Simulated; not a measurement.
# Computed properties of NiO$_{2}$

```yaml
crystal:
  lattice:
    - [1.40213, 0.80952, 6.97429]
    - [-1.40213, 0.80952, 6.97429]
    - [0.00000, -1.61904, 6.97429]
  atoms:
    - { symbol: Ni, position: [0.00000, 0.00000, 0.00000] }
    - { symbol: O, position: [0.62121, 0.62121, 0.62121] }
    - { symbol: O, position: [0.37879, 0.37879, 0.37879] }
```

Atom numbers follow the list: Ni1, O2, O3.

Structure from Materials Project entry mp-35925 (possibly hypothetical), not relaxed further.

All numbers are computed: DFT, PBE, all-electron LAPW, scalar-relativistic; DFT, PBE, PAW with the program's default frozen-core files, scalar-relativistic; DFT, PBE, all-electron PAW with datasets made for the crystal, scalar-relativistic.

For LAPW: a Γ-centred 11×11×11 k mesh, Fermi–Dirac smearing of 0.03 eV, basis error target 0.5 meV/atom, no spin polarisation. PAW takes a cutoff of 420 eV at this cell. The crystal-made all-electron datasets (AE datasets) take a cutoff of 520 eV at this cell. The runs share mesh, smearing and spin set-up. Values come from LAPW unless marked.

```
Pressure at this cell                                                                                                  : 8.6 kbar
Band gap                                                                                                               : 1.32 eV
Stress xx, yy, zz (compression positive)                                                                               : 1.41, 1.41, -0.23 GPa
Largest force                                                                                                          : 0.031 eV/Å on O2
Smallest direct gap on the path                                                                                        : 1.55 eV
Löwdin charges (with 0.12 e of the cell spilling out of the atomic basis, so their sizes and signs hang on that basis) : Ni1 1.38, O2 -0.63 e
Bader charges (from the PAW run)                                                                                       : Ni1 +1.43, O2 -0.72 e
Field gradients Vzz (crystal-made datasets)                                                                            : Ni1 -2.42 (η = 0.00), O2 -3.41 (η = 0.00) in 10²¹ V/m²
Volume per atom                                                                                                        : 15.83 Å³
```

Run times: 3 timed runs behind this (inputs of 3 atoms) took 37 s to 2.4 min of wall time each, on one thread (processor not recorded). Launch command: `dft run input.yaml --threads 1 --pin off --max-ram 4096MiB --backend cpu --events-out ev --progress --plain --runs-dir out`. The program was a development build.
